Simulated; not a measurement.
Field gradients of WO3 from run to run

Cell of run 1: a computed structure from the Materials Project (it need not be an observed phase).

```cif
data_WO3
_symmetry_space_group_name_H-M 'P-42_1m'
_symmetry_Int_Tables_number 113
_cell_length_a 7.5891
_cell_length_b 7.5891
_cell_length_c 3.8859
_cell_angle_alpha 90.000
_cell_angle_beta 90.000
_cell_angle_gamma 90.000
loop_
_atom_site_label
_atom_site_type_symbol
_atom_site_symmetry_multiplicity
_atom_site_Wyckoff_symbol
_atom_site_fract_x
_atom_site_fract_y
_atom_site_fract_z
W W 4 e 0.7326 0.2326 0.0551
O5 O 4 e 0.7453 0.2453 0.5110
O9 O 8 f 0.2508 0.0051 0.0048
```

One atom of each set is listed.

All runs are DFT with the program (plane waves and PAW, scalar-relativistic unless spin–orbit coupling is named, Γ-centred meshes, Fermi–Dirac smearing where given) in this cell.

Run 1: PBE, atoms as given; 420 eV, 3×3×5 k-points, smearing 0.02 eV.
Run 2: r2SCAN, atoms as given; 500 eV, 3×3×5 k-points, smearing 0.02 eV.
Run 3: PBE with spin–orbit coupling, atoms as given; 420 eV, 3×3×5 k-points, smearing 0.02 eV.

```csv
run,W V_zz (η),O5 V_zz (η),O9 V_zz (η)
1,11.88 (0.37),2.78 (0.22),4.36 (0.16)
2,?,?,?
3,11.90 (0.36),2.86 (0.22),4.45 (0.15)
```

V_zz in 10²¹ V/m².

Question: Estimate the row of run 2.

Answer: W: 12.05 (0.38); O5: 2.93 (0.22); O9: 4.62 (0.14). It lies nearest to run 1, from whose tensors on these sites it differs by 0.44 at most (largest principal value of the difference, on W). Taken one at a time, the functional (r2SCAN with its higher cutoff) moves the tensors on these sites by up to 0.44 (largest principal value of the change, on W), spin–orbit coupling by 0.26 (W).

In run 2 the atoms aren't at the calculated equilibrium (largest force 0.47 eV/Å).

Run times: 3 timed runs behind this (inputs of 16 atoms) took 21 s to 2.9 min of wall time each, on one thread of Arm Neoverse V2. Launch command: `dft run input.yaml --threads 1 --pin off --max-ram 2560MiB --backend cpu --events-out ev --progress --plain --runs-dir out`. The hosts were shared with other jobs. The program was a development build.
